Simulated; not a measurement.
# TePd (P6_3/mmc): further runs

Runs on TePd. Level: PBEsol+U. Tasks: projected density of states.

All numbers are computed with an electronic-structure code; they aren't measurements. Logs are shortened: lines on timing, memory, paths and dates and some standing lists are left out, and cuts for length are marked.

## Step 1: The crystal as given

The structure is hexagonal, space group P6_3/mmc (No. 194). Conventional cell: a = 4.152 Å, b = 4.152 Å, c = 5.672 Å, α = 90.00°, β = 90.00°, γ = 120.00°. Around Te (site symmetry -6m2) lie 6 Pd at 2.79 Å. Pd (site symmetry -3m) is surrounded by 6 Te at 2.79 Å and 2 Pd at 2.84 Å.

## Step 2: Projected density of states, PBEsol+U

input.yaml reads:

```yaml
crystal:
  lattice:
    - [4.1521, 0.0, 0.0]
    - [-2.07605, 3.5958240791, 0.0]
    - [0.0, 0.0, 5.6719]
  atoms:
    - { symbol: Te, position: [0.6666666667, 0.3333333333, 0.75] }
    - { symbol: Te, position: [0.3333333333, 0.6666666667, 0.25] }
    - { symbol: Pd, position: [0.0, 0.0, 0.5] }
    - { symbol: Pd, position: [0.0, 0.0, 0.0] }
hamiltonian:
  xc: pbesol
  pseudopotentials: { kind: paw }
  hubbard: { sites: [{ species: Pd, l: d, u_eff: 5.0 }] }
kpoints:
  mp_grid: { grid: [7, 7, 5] }
scf:
  occupations: { method: fermi_dirac, width: 0.05 }
  n_extra_bands: 10
output:
  forces: true
  stress: true
  eigenvalues: true
  dos: { projected: true, de: 0.05, nscf_kmesh: { grid: [11, 11, 8] } }
```

Potentials or basis: built-in PAW.

Started as:

```bash
$ dft run input.yaml --threads 2 --pin off --max-ram 5632MiB --backend cpu --events-out ev --progress --plain --runs-dir out
```

The log of the run:

```text
Warning: RAYON_NUM_THREADS=2 ignored (pool sized by the plan → 2); use --threads N
Te: projections on atomic orbitals take those of the free atom [Kr] 4d10 5s2 5p4, of charge +0.00 (hamiltonian.pseudopotentials.projection_atoms); the dataset's partial waves leave at most 7.8e-6 of an orbital's norm unspanned inside its sphere
Pd: projections on atomic orbitals take those of the free atom [Ar 3d10] 4s2 4p6 4d10, of charge +0.00 (hamiltonian.pseudopotentials.projection_atoms); the dataset's partial waves leave at most 1.0e-5 of an orbital's norm unspanned inside its sphere
scf.n_extra_bands = 10 over 34 filled bands (N_el = 68.0): the run solves 44 bands
Engine: dft, aarch64-unknown-linux-gnu
Pseudopotentials: kind: paw
Pseudopotential: Te, paw, valence charge 16, recommended cutoff 420 eV (normal), Te.paw
Pseudopotential: Pd, paw, valence charge 18, recommended cutoff 420 eV (normal), Pd.paw
Functional definition: PBEsol
  exchange = pbesol_x
  correlation = pbesol_c
Crystal: 4 atoms, lattice volume = 84.683 Å³
Basis set: ecut = 420 eV, 1645 PW (Γ), exchange–correlation on 60×60×80 points (8 copies of the dense FFT grid, shifted against one another)
Bands: 44, of which v1, the nominal top of the filled ones, is band 34 counted from 1 (33 counted from 0)
Symmetry: 24 space group operations
Space group: P63/mmc (ITA 194), of the structure as read, at distance tolerance 4.4e-5 Å
k-points: 24 of 245
Non-local potential: Te, projectors of the file, l = 0: 2, l = 1: 2, l = 2: 2, l = 3: 2
Non-local potential: Pd, projectors of the file, l = 0: 2, l = 1: 2, l = 2: 2, l = 3: 1
PAW form: soft (Blöchl's): semilocal exchange-correlation on the pseudo side does not see the compensation charge
PAW frozen core: Te, regenerated for the run's functional, and the local potential with it (the file was generated under x = pbe(κ = 0.804, μ = 0.2195149727645171), c = pbe(β = 0.06672455060314922))
PAW frozen core: Pd, regenerated for the run's functional, and the local potential with it (the file was generated under x = pbe(κ = 0.804, μ = 0.2195149727645171), c = pbe(β = 0.06672455060314922))
PAW one-centre angular grid: Te, 590 points (default); XC on 64 Gauss nodes
PAW one-centre angular grid: Pd, 590 points (default); XC on 64 Gauss nodes
Initial density: superposition of atomic densities (chi_scale 0.1, normalization cell, long waves of neutral atoms under a Hubbard term (reshape's long-wave potential 0.00 eV rms, cloud 2.77 Å wide))
Initial wavefunctions: pseudopotential atomic-orbital guess
Functional: x = pbesol(κ = 0.804, μ = 0.12345679012345678), c = pbesol(β = 0.046)
SCF iter   1: F=—  HF=-27617.068361 eV  |F-HF|=—  |Δ(HF+E_count)|=         —  Δρ=9.44e-2  dr2=9.80e0  ethr=3.10e-3  ⟨swp⟩=6.8  Hψ=4330  notcnv=0  defer=15
preconditioner: auto → Kerker (q_TF=auto, 2.630 Å⁻¹)  [metal: Δε(μ)=0.084 eV  Ē_g=10.505 eV  σ=0.050 eV  W_gap=0.40  n_scr=22 (ndim 8)  ℏωp=22.8 eV  f_vac=0.009  D(μ)=1.51/eV (n_scr^D=8)]
SCF iter   2: F=—  HF=-27615.279476 eV  |F-HF|=—  |Δ(HF+E_count)|=    1.79e0  Δρ=2.40e-2  dr2=3.05e-1  ethr=3.10e-3  ⟨swp⟩=3.0  Hψ=2331  notcnv=0  defer=58
SCF iter   3: F=—  HF=-27615.237735 eV  |F-HF|=—  |Δ(HF+E_count)|=   4.17e-2  Δρ=1.22e-2  dr2=7.05e-2  ethr=4.49e-4  ⟨swp⟩=2.0  Hψ=1336  notcnv=0  defer=58
SCF iter   4: F=—  HF=-27615.231945 eV  |F-HF|=—  |Δ(HF+E_count)|=   5.79e-3  Δρ=1.91e-3  dr2=2.69e-3  ethr=1.04e-4  ⟨swp⟩=2.8  Hψ=1827  notcnv=0  defer=58
SCF iter   5: F=—  HF=-27615.231822 eV  |F-HF|=—  |Δ(HF+E_count)|=   1.23e-4  Δρ=3.36e-4  dr2=1.15e-4  ethr=3.96e-6  ⟨swp⟩=2.3  Hψ=1527  notcnv=0  defer=58
SCF iter   6: F=—  HF=-27615.231797 eV  |F-HF|=—  |Δ(HF+E_count)|=   2.49e-5  Δρ=1.06e-4  dr2=1.35e-5  ethr=1.69e-7  ⟨swp⟩=2.0  Hψ=1375  notcnv=0  defer=58
SCF iter   7: F=—  HF=-27615.231806 eV  |F-HF|=—  |Δ(HF+E_count)|=   9.37e-6  Δρ=3.59e-5  dr2=1.65e-6  ethr=1.99e-8  ⟨swp⟩=2.0  Hψ=1630  notcnv=0  defer=58
SCF iter   8: F=—  HF=-27615.231807 eV  |F-HF|=—  |Δ(HF+E_count)|=   1.68e-7  Δρ=1.13e-5  dr2=1.82e-7  ethr=2.43e-9  ⟨swp⟩=2.0  Hψ=1350  notcnv=0  defer=58
SCF iter   9: F=-27615.231807 eV  HF=-27615.231807 eV  |F-HF|=2.67e-9  |Δ(HF+E_count)|=   2.78e-8  Δρ=2.43e-6  dr2=4.76e-9  ethr=1.47e-10  ⟨swp⟩=11.0  Hψ=4851  notcnv=0
SCF 1 converged in 9 iterations: F = -27615.231807 eV  dr2 = 4.76e-9
NSCF: frozen V_eff on 80 k-points
SCF converged after 9 iterations
Free energy (F): -27615.231807 eV
Harris-Foulkes:  -27615.231807 eV  (|F-HF|=2.67e-9)
Internal energy: -27615.213840 eV  (E = F + TS)
E sigma→0 (E₀):  -27615.222823 eV
Entropy (-TS):   -0.017967 eV (-4.492 meV/atom)
Fermi energy:    14.463317 eV
--- Per-component energies (eV) ---
  E_band       = -853.506043
  E_kinetic    = 1398.554806
  E_local      = -6554.379786  (includes V_loc(G=0)·N_el)
  E_nonlocal   = -173.551556
  E_hartree    = 3289.146618
  E_xc         = -583.982160
  E_vxc        = -633.233379  (∫ρ·V_xc dr)
  E_hubbard    = 2.284650  (on-site DFT+U / exact-exchange correction)
  E_vhub       = -42.932513  (the Hubbard potential's part of the band-sum identity)
  E_paw        = -16543.514951  (= ΣΔE_a)
  E_vpaw       = -1426.255614  (= ΣTr[D̂ρ^β])
  E_aug_tail   = 0.000065  (compensation charges beyond the density's cutoff)
  E_ewald      = -8451.126206
  E_core_change = 1.354679  (= ΣΔE_core)
  E_smearing   = -0.017967  (= −TS)
  E_closure    = -0.000000  (closes the sum)
  Σ components = -27615.231807   (vs F -27615.231807, Δ=0.00e0)
--- Forces (eV/Å), atoms counted from 1 ---
  atom   1  Te    -0.00000000     0.00000000     0.00000000
  atom   2  Te     0.00000000    -0.00000000    -0.00000000
  atom   3  Pd     0.00000000     0.00000000     0.00000000
  atom   4  Pd     0.00000000     0.00000000     0.00000000
  max |Σ_I F_I| component: 2.98e-29 eV/Å
--- Stress (GPa, compression-positive) ---
        0.165335       0.000000      -0.000000
        0.000000       0.165335      -0.000000
       -0.000000      -0.000000      -2.136865
  P = ⅓ Tr σ = -0.6021 GPa (-6.021 kbar)
--- Band table (eV; the first three rows and the last of 24) ---
  k-point 0: bands = ["-68.9292", "-68.9176", "-34.7906", "-34.7613", "-34.7613", "-34.7450", "-34.7450", "-34.6233", "-22.9951", "-22.9951", "-22.9882", "-22.9877", "-22.9869", "-22.9869", "-22.9828", "-22.9828", "-22.9814", "-22.9814", "1.1682", "3.5078", "7.6594", "8.2703", "8.2703", "8.5132", "9.2825", "9.2825", "9.9518", "9.9518", "11.0687", "11.0687", "13.3946", "13.6162", "13.6162", "15.1122", "16.1861", "16.1861", "17.0872", "18.1577", "20.0125", "20.0125", "22.9953", "22.9953", "23.3477", "23.8048"]
  k-point 1: bands = ["-68.9271", "-68.9178", "-34.7756", "-34.7599", "-34.7599", "-34.7466", "-34.7466", "-34.6404", "-22.9939", "-22.9939", "-22.9882", "-22.9877", "-22.9868", "-22.9868", "-22.9831", "-22.9831", "-22.9823", "-22.9823", "1.3192", "3.1375", "8.1420", "8.4048", "8.4048", "8.6958", "9.3861", "9.3861", "9.7720", "9.7720", "10.7237", "10.7237", "12.9520", "14.0643", "14.0643", "14.2414", "16.0520", "16.0520", "17.5944", "18.9030", "20.1157", "20.1157", "22.2186", "22.2186", "22.7121", "23.2129"]
  k-point 2: bands = ["-68.9228", "-68.9193", "-34.7559", "-34.7559", "-34.7509", "-34.7509", "-34.7355", "-34.6838", "-22.9909", "-22.9909", "-22.9880", "-22.9879", "-22.9877", "-22.9877", "-22.9839", "-22.9839", "-22.9837", "-22.9837", "1.7543", "2.4138", "8.7832", "8.7832", "8.9672", "9.0753", "9.3087", "9.3087", "9.6847", "9.6847", "10.1495", "10.1495", "12.3902", "12.9044", "14.9016", "14.9016", "15.6238", "15.6238", "18.6984", "19.5821", "20.4710", "20.4710", "21.1752", "21.1752", "21.6371", "21.8611"]
  k-point 23: bands = ["-68.9231", "-68.9190", "-34.7577", "-34.7572", "-34.7525", "-34.7521", "-34.7356", "-34.6840", "-22.9914", "-22.9911", "-22.9902", "-22.9861", "-22.9848", "-22.9835", "-22.9831", "-22.9826", "-22.9823", "-22.9816", "2.6248", "2.6746", "8.1808", "8.2287", "8.9564", "9.2441", "9.2460", "9.8926", "9.9700", "10.0982", "10.3083", "10.5598", "11.0926", "11.4753", "11.7889", "12.2430", "15.8215", "16.4396", "19.7572", "19.8070", "20.6572", "20.9561", "22.3786", "22.5811", "23.4042", "23.8194"]
Occupation matrices written to <dir>
```

Wall time 12 s (2 threads of Arm Neoverse V1, shared host); peak memory 0.5 GiB.

What came out:

| Item | Value |
| --- | --- |
| Free energy | -27615.2318 eV |
| Pressure | -0.6 GPa |
| Band gap on the k mesh | none (metal or under the smearing width) |
| Density of states at the Fermi level | 1.43 states/eV per cell |

States per cell in windows of 1 eV (zero at the Fermi level; states under -8 eV left out):
| from (eV) | total | Pd 4d | Te 5p | Te 5s | Pd 4s | Pd 4p |
| --- | --- | --- | --- | --- | --- | --- |
| -8.0 | 0.00 | 0.00 | 0.00 | 0.00 | 0.00 | 0.00 |
| -7.0 | 2.88 | 1.46 | 1.37 | 0.01 | 0.02 | 0.01 |
| -6.0 | 6.03 | 4.60 | 1.34 | 0.03 | 0.01 | 0.01 |
| -5.0 | 7.36 | 6.07 | 1.12 | 0.08 | 0.00 | 0.01 |
| -4.0 | 5.15 | 4.12 | 0.86 | 0.07 | 0.01 | 0.00 |
| -3.0 | 2.24 | 0.98 | 1.11 | 0.08 | 0.00 | 0.01 |
| -2.0 | 2.38 | 0.89 | 1.30 | 0.11 | 0.00 | 0.00 |
| -1.0 | 1.77 | 0.46 | 1.15 | 0.09 | 0.00 | 0.00 |
| 0.0 | 2.20 | 0.46 | 1.56 | 0.05 | 0.00 | 0.00 |
| 1.0 | 1.94 | 0.38 | 1.45 | 0.01 | 0.00 | 0.00 |
| 2.0 | 0.04 | 0.01 | 0.03 | 0.00 | 0.00 | 0.00 |
| 3.0 | 0.42 | 0.01 | 0.02 | 0.00 | 0.00 | 0.00 |
| 4.0 | 2.57 | 0.04 | 0.14 | 0.00 | 0.00 | 0.00 |
| 5.0 | 1.68 | 0.02 | 0.06 | 0.00 | 0.00 | 0.00 |
| 6.0 | 2.35 | 0.02 | 0.05 | 0.00 | 0.00 | 0.00 |
| 7.0 | 2.92 | 0.02 | 0.05 | 0.00 | 0.00 | 0.00 |

Eigenvalues of the final occupation matrices:
| site | spin | trace | eigenvalues |
| --- | --- | --- | --- |
| site 1 | 1 | 4.75 | 0.90 0.90 0.98 0.99 0.99 |
| site 2 | 1 | 4.75 | 0.90 0.90 0.98 0.99 0.99 |

Caveat: U without spin polarisation on a metal has little footing; the PAW data sets come from PBE, with cores solved anew for the run's functional, which leaves a small shift of forces and pressure; the U is typed as a test and isn't derived for this compound. The run has no spin-orbit coupling, so splittings on Te are missing.

(Part 1 of 2 ends here.)
